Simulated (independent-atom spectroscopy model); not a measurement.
CaMgC₂O₆: ion backscattering

Material: CaMgC₂O₆, density 2.86 g/cm³ (from a cell in the Crystallography Open Database). Simulated ion backscattering from a thin film (Rutherford cross sections with L'Ecuyer screening, mean atomic weights, no energy loss or resonances); ideal resolution, and atoms about as light as the ion give no peak.

Input settings:

```yaml
task: "rbs"
elements: ["Ca", "Mg", "C", "O"]
counts: [1, 1, 2, 6]
density: 2.86   # g/cm^3
ion: "H"
ion_energy: 0.2   # MeV
scattering_angle: 120   # deg
```

Conditions: 0.2 MeV ¹H ions, scattering angle 120°.

```
energy (keV)  assignment  relative intensity  kinematic factor  cross section (b/sr)
       155.4           C                18.1            0.7770                  2.05
       165.5           O                96.6            0.8277                  3.65
       176.6          Mg                36.2            0.8830                  8.22
       185.5          Ca               100.0            0.9274                  22.7
```
